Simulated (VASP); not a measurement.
# YOs2 (P6_3/mmc) in VASP: single point with PBE

Aim: the single point of YOs2 with PBE.

Everything below comes from runs of VASP 6.6.1. Logs are shortened: lines on timing, memory, paths and dates and some standing lists are left out, and cuts for length are marked.

## (1) The structure

The structure is hexagonal, space group P6_3/mmc (No. 194). The conventional cell has a = 5.278 Å, b = 5.278 Å, c = 8.931 Å, α = 90.00°, β = 90.00°, γ = 120.00°. Y (site symmetry 3m) is surrounded by 12 Os at 3.10 to 3.18 Å and 4 Y at 3.26 to 3.29 Å. Around Os (site symmetry mm2) lie 6 Os at 2.57 to 2.73 Å. Around Os (site symmetry -3m) lie 6 Os at 2.73 Å and 6 Y at 3.10 Å.

The cell is a database's computed one.

## (2) Single point, PBE

Input file INCAR:

```
PREC = Accurate
ENCUT = 520
EDIFF = 1E-7
ISMEAR = 0
SIGMA = 0.1
LREAL = F
LASPH = T
NELM = 100
ALGO = Fast
ISIF = 2
LWAVE = F
LCHARG = F
GGA = PE
NBANDS = 66
```

Input file KPOINTS:

```
regular mesh
0
Gamma
  6 6 2
```

Input file POSCAR:

```
YOs2
1.0
    5.2775300000      0.0000000000      0.0000000000
   -2.6387650000      4.5704750000      0.0000000000
    0.0000000000      0.0000000000      8.9312920000
Y Os
4 8
Direct
    0.3333330000      0.6666670000      0.4343490000
    0.6666670000      0.3333330000      0.5656510000
    0.6666670000      0.3333330000      0.9343490000
    0.3333330000      0.6666670000      0.0656510000
    0.1712100000      0.3424210000      0.7500000000
    0.1712100000      0.8287900000      0.7500000000
    0.3424210000      0.1712100000      0.2500000000
    0.8287900000      0.6575790000      0.2500000000
    0.6575790000      0.8287900000      0.7500000000
    0.0000000000      0.0000000000      0.0000000000
    0.8287900000      0.1712100000      0.2500000000
    0.0000000000      0.0000000000      0.5000000000
```

Potentials or basis: VASP PAW PBE potentials, release 64 (Y_sv, Os).

Started as:

```bash
$ cat potpaw_PBE.64/Y_sv/POTCAR potpaw_PBE.64/Os/POTCAR > POTCAR
$ mpirun -np 1 vasp_std > vasp.out
```

OUTCAR:

```text
PREC = Accurate
   ENCUT = 520
   EDIFF = 1E-7
   ISMEAR = 0
   LREAL = F
   LASPH = T
   NELM = 100
   ISIF = 2
   GGA = PE

 ion  position               nearest neighbor table
   1  0.333  0.667  0.434-  12 3.10  12 3.10  12 3.10   7 3.11   8 3.11  11 3.11  11 3.11   7 3.11
                             8 3.11   5 3.18   9 3.18   6 3.18   2 3.26   2 3.26   2 3.26   4 3.29
   2  0.667  0.333  0.566-  12 3.10  12 3.10  12 3.10   9 3.11   5 3.11   6 3.11   6 3.11   9 3.11
                             5 3.11   8 3.18   7 3.18  11 3.18   1 3.26   1 3.26   1 3.26   3 3.29
   3  0.667  0.333  0.934-  10 3.10  10 3.10  10 3.10   9 3.11   5 3.11   6 3.11   6 3.11   9 3.11
                             5 3.11   8 3.18   7 3.18  11 3.18   4 3.26   4 3.26   4 3.26   2 3.29
   4  0.333  0.667  0.066-  10 3.10  10 3.10  10 3.10   7 3.11   8 3.11  11 3.11  11 3.11   7 3.11
                             8 3.11   5 3.18   9 3.18   6 3.18   3 3.26   3 3.26   3 3.26   1 3.29
   5  0.171  0.342  0.750-   6 2.57   9 2.57   6 2.71   9 2.71  10 2.73  12 2.73   3 3.11   2 3.11
                             2 3.11   3 3.11   1 3.18   4 3.18
   6  0.171  0.829  0.750-   5 2.57   9 2.57   5 2.71   9 2.71  12 2.73  10 2.73   2 3.11   3 3.11
                             3 3.11   2 3.11   4 3.18   1 3.18
   7  0.342  0.171  0.250-   8 2.57  11 2.57   8 2.71  11 2.71  10 2.73  12 2.73   1 3.11   4 3.11
                             1 3.11   4 3.11   3 3.18   2 3.18
   8  0.829  0.658  0.250-   7 2.57  11 2.57   7 2.71  11 2.71  10 2.73  12 2.73   4 3.11   1 3.11
                             1 3.11   4 3.11   3 3.18   2 3.18
   9  0.658  0.829  0.750-   5 2.57   6 2.57   5 2.71   6 2.71  10 2.73  12 2.73   2 3.11   3 3.11
                             2 3.11   3 3.11   1 3.18   4 3.18
  10  0.000  0.000  0.000-   6 2.73  11 2.73   8 2.73   5 2.73   9 2.73   7 2.73   3 3.10   4 3.10
                             4 3.10   3 3.10   3 3.10   4 3.10
  11  0.829  0.171  0.250-   8 2.57   7 2.57   8 2.71   7 2.71  12 2.73  10 2.73   4 3.11   1 3.11
                             1 3.11   4 3.11   3 3.18   2 3.18
  12  0.000  0.000  0.500-   6 2.73  11 2.73   8 2.73   5 2.73   9 2.73   7 2.73   1 3.10   2 3.10
                             1 3.10   2 3.10   2 3.10   1 3.10

  LATTYP: Found a hexagonal cell.
 ALAT       =     5.2775300000
 C/A-ratio  =     1.6923242502

  Lattice vectors:

 A1 = (   5.2775300000,   0.0000000000,   0.0000000000)
 A2 = (  -2.6387650000,   4.5704750000,   0.0000000000)
 A3 = (   0.0000000000,   0.0000000000,   8.9312920000)

Analysis of symmetry for initial positions (statically):
=====================================================================
 Subroutine PRICEL returns:
 Original cell was already a primitive cell.

 Routine SETGRP: Setting up the symmetry group for a
 hexagonal supercell.

 Subroutine GETGRP returns: Found 24 space group operations
 (whereof 12 operations were pure point group operations)
 out of a pool of 24 trial point group operations.

The static configuration has the point symmetry D_3d.
 The point group associated with its full space group is D_6h.

Analysis of symmetry for dynamics (positions and initial velocities):
=====================================================================
 Subroutine PRICEL returns:
 Original cell was already a primitive cell.

 Routine SETGRP: Setting up the symmetry group for a
 hexagonal supercell.

 Subroutine GETGRP returns: Found 24 space group operations
 (whereof 12 operations were pure point group operations)
 out of a pool of 24 trial point group operations.

The dynamic configuration has the point symmetry D_3d.
 The point group associated with its full space group is D_6h.

 Subroutine INISYM returns: Found 24 space group operations
 (whereof 12 operations are pure point group operations),
 and found     1 'primitive' translations

----------------------------------------------------------------------------------------

                                     Primitive cell

  volume of cell :     215.4301

  direct lattice vectors                    reciprocal lattice vectors
     5.277530000  0.000000000  0.000000000     0.189482580  0.109397820  0.000000000
    -2.638765000  4.570475000  0.000000000     0.000000000  0.218795639  0.000000000
     0.000000000  0.000000000  8.931292000     0.000000000  0.000000000  0.111965884

  length of vectors
     5.277530000  5.277529957  8.931292000     0.218795638  0.218795639  0.111965884
[... 50 lines left out ...]

 Subroutine IBZKPT returns following result:
 ===========================================

 Found     14 irreducible k-points:

 Following reciprocal coordinates:
            Coordinates               Weight
  0.000000  0.000000  0.000000      1.000000
  0.166667  0.000000  0.000000      6.000000
  0.333333  0.000000  0.000000      6.000000
  0.500000  0.000000  0.000000      3.000000
  0.166667  0.166667  0.000000      6.000000
  0.333333  0.166667  0.000000     12.000000
  0.333333  0.333333  0.000000      2.000000
  0.000000  0.000000  0.500000      1.000000
  0.166667  0.000000  0.500000      6.000000
  0.333333  0.000000  0.500000      6.000000
  0.500000  0.000000  0.500000      3.000000
  0.166667  0.166667  0.500000      6.000000
  0.333333  0.166667  0.500000     12.000000
  0.333333  0.333333  0.500000      2.000000
   k-points           NKPTS =     14   k-points in BZ     NKDIM =     14   number of bands    NBANDS=     66
   number of dos      NEDOS =    301   number of ions     NIONS =     12
   total plane-waves  NPLWV = 112000
   dimension x,y,z NGX =    40 NGY =   40 NGZ =   70
   dimension x,y,z NGXF=    80 NGYF=   80 NGZF=  140
   ions per type =               4   8
   NGX,Y,Z   is equivalent  to a cutoff of  12.60, 12.60, 13.03 a.u.
   NGXF,Y,Z  is equivalent  to a cutoff of  25.20, 25.20, 26.06 a.u.
 SYSTEM =  unknown system
   PREC   = accura    normal or accurate (medium, high low for compatibility)
   ISTART =      0    job   : 0-new  1-cont  2-samecut
   ICHARG =      2    charge: 1-file 2-atom 10-const
   ISPIN  =      1    spin polarized calculation?
   LNONCOLLINEAR =      F non collinear calculations
   LSORBIT =      F    spin-orbit coupling
   LASPH  =      T    aspherical Exc in radial PAW
   ENCUT  =  520.0 eV  38.22 Ry    6.18 a.u.   9.81  9.81 16.61*2*pi/ulx,y,z
   NELM   =    100;   NELMIN=  2; NELMDL= -5     # of ELM steps
   EDIFF  = 0.1E-06   stopping-criterion for ELM
   LREAL  =      F    real-space projection
   EDIFFG = 0.1E-05   stopping-criterion for IOM
   NSW    =      0    number of steps for IOM
   IBRION =     -1    ionic relax: 0-MD 1-quasi-New 2-CG
   NFREE  =      0    steps in history (QN), initial steepest desc. (CG)
   ISIF   =      2    stress and relaxation
   ISYM   =      2    0-nonsym 1-usesym 2-fastsym
   POTIM  = 0.5000    time-step for ionic-motion
   TEBEG  =    0.0;   TEEND  =   0.0 temperature during run
   PSTRESS=    0.0 pullay stress
   NELECT =     108.0000    total number of electrons
   NUPDOWN=      -1.0000    fix difference up-down
   EMIN   =  10.00;   EMAX   =-10.00  energy-range for DOS
   EFERMI =   0.00;   METHOD = LEGACY
   ISMEAR =     0;   SIGMA  =   0.10  broadening in eV -4-tet -1-fermi 0-gaus
   EFERMI_NEDOS =   21; number of points for ismear=-14 and -15
   IALGO  =     68    algorithm
   IMIX   =      4    mixing-type and parameters
     AMIX     =   0.40;   BMIX     =  1.00
     AMIX_MAG =   1.60;   BMIX_MAG =  1.00
  volume/ion in A,a.u.               =      17.95       121.15
  Fermi-wavevector in a.u.,A,eV,Ry     =   1.300511  2.457609 23.011920  1.691328
  Thomas-Fermi vector in A             =   2.431705
   LORBIT       =      0    0 simple, 1 ext, 2 COOP (PROOUT), +10 PAW based schemes
   GGA     = PE    functional components
   LHFCALC =     F    Hartree Fock is set to
   AEXX    =    0.0000 exact exchange contribution
   IVDW    =     0    specifies the selected vdW correction
   LEPSILON=     F    determine dielectric tensor
   LRPA    =     F    only Hartree local field effects (RPA)
 non-spin polarized calculation
 RMM-DIIS sequential band-by-band and
 Gauss-broadening in eV      SIGMA  =   0.10
  energy-cutoff  :      520.00
  volume of cell :      215.43
 maximum number of plane-waves:      5826
 NGX is ok and might be reduce to    40
   NGX = 19   NGY = 19   NGZ = 33

 number of electron     107.9999995 magnetization

 Free energy of the ion-electron system (eV)
  ---------------------------------------------------
  ext. energy  EPLUGINS =         0.00000000
  ---------------------------------------------------
  free energy    TOTEN  =      -119.59183424 eV

  energy without entropy =     -119.51813239  energy(sigma->0) =     -119.55498332

 E-fermi :   6.5255     XC(G=0): -12.3667

 val. band max:        6.5116422758   @ k =   0.3333   0.1667   0.0000
 cond. band min:       6.5698717608   @ k =   0.0000   0.0000   0.0000
 fundamental gap:      0.0582294850
 Fermi energy:         6.5254546203

 k-point     1 :       0.0000    0.0000    0.0000
  band No.  band energies     occupation
      1     -35.3176      2.00000
      2     -35.2849      2.00000
      3     -35.2134      2.00000
      4     -35.1815      2.00000
      5     -15.5715      2.00000
      6     -15.5715      2.00000
[... 955 lines left out ...]
     65       9.1197      0.00000
     66       9.1739      0.00000

------------------------ aborting loop because EDIFF is reached ----------------------------------------

  FORCE on cell =-STRESS in cart. coord.  units (eV):
  Direction    XX          YY          ZZ          XY          YZ          ZX
  --------------------------------------------------------------------------------------
  -------------------------------------------------------------------------------------
  Total        3.0763560      3.0763559     -0.4313771     -0.0000000     -0.0000000      0.0000000
  in kB       22.8792001     22.8791996     -3.2081994     -0.0000000     -0.0000000      0.0000000
  external PRESSURE =      14.1834001 kB  Pullay stress =       0.0000000 kB

 VOLUME and BASIS-vectors are now :
 -----------------------------------------------------------------------------
  energy-cutoff  :      520.00
  volume of cell :      215.43
      direct lattice vectors                 reciprocal lattice vectors
     5.277530000  0.000000000  0.000000000     0.189482580  0.109397820  0.000000000
    -2.638765000  4.570475000  0.000000000     0.000000000  0.218795639  0.000000000
     0.000000000  0.000000000  8.931292000     0.000000000  0.000000000  0.111965884

 POSITION                                       TOTAL-FORCE (eV/Angst)
 -----------------------------------------------------------------------------------
     -0.00000      3.04698      3.87930         0.000000      0.000000     -0.072388
      2.63877      1.52349      5.05199        -0.000000      0.000000      0.072388
      2.63877      1.52349      8.34494        -0.000000      0.000000     -0.072388
     -0.00000      3.04698      0.58635        -0.000000      0.000000      0.072388
     -0.00000      1.56503      6.69847        -0.000000      0.092554      0.000000
     -1.28342      3.78796      6.69847         0.080154     -0.046277      0.000000
      1.35535      0.78251      2.23282         0.080154      0.046277      0.000000
      2.63877      3.00545      2.23282        -0.000000     -0.092554      0.000000
      1.28341      3.78796      6.69847        -0.080154     -0.046277      0.000000
      0.00000      0.00000      0.00000        -0.000000      0.000000      0.000000
      3.92218      0.78251      2.23282        -0.080154      0.046277      0.000000
      0.00000      0.00000      4.46565         0.000000      0.000000      0.000000
 -----------------------------------------------------------------------------------
    total drift:                               -0.001091     -0.000278      0.000046

  FREE ENERGIE OF THE ION-ELECTRON SYSTEM (eV)
  ---------------------------------------------------
  free  energy   TOTEN  =      -119.5918342378 eV

  energy  without entropy=     -119.5181323927  energy(sigma->0) =     -119.55498332
```

It took 7.9 min on 1 thread of Intel Xeon Platinum 8488C (Sapphire Rapids), shared host; peak memory 0.41 GiB.

Results:

- Free energy: -119.5918 eV
- Pressure: 1.4 GPa
- Largest force: 0.093 eV/Å
- Band gap on the k mesh: none (metal or under the smearing width)

Forces in eV/Å, atoms in the order of the input:
```
Y    0.000  0.000 -0.072
Y    0.000  0.000  0.072
Y    0.000  0.000 -0.072
Y    0.000  0.000  0.072
Os   0.000  0.093  0.000
Os   0.080 -0.046  0.000
Os   0.080  0.046  0.000
Os   0.000 -0.093  0.000
Os  -0.080 -0.046  0.000
Os   0.000  0.000  0.000
Os  -0.080  0.046  0.000
Os   0.000  0.000  0.000
```

Levels at points of the mesh, in eV from the Fermi level:
| k point | band 52 | band 53 | band 54 | band 55 | band 56 | band 57 |
| --- | --- | --- | --- | --- | --- | --- |
| (0.00, 0.00, 0.00) | 0.06 | 0.09 | 0.21 | 0.21 | 0.22 | 0.45 |
| (0.50, 0.00, 0.00) | -0.08 | -0.04 | 0.26 | 0.36 | 0.37 | 0.46 |
| (0.00, 0.00, 0.50) | 0.07 | 0.16 | 0.16 | 0.44 | 0.44 | 0.44 |
| (0.50, 0.00, 0.50) | -0.78 | -0.53 | -0.53 | -0.07 | -0.07 | 0.45 |
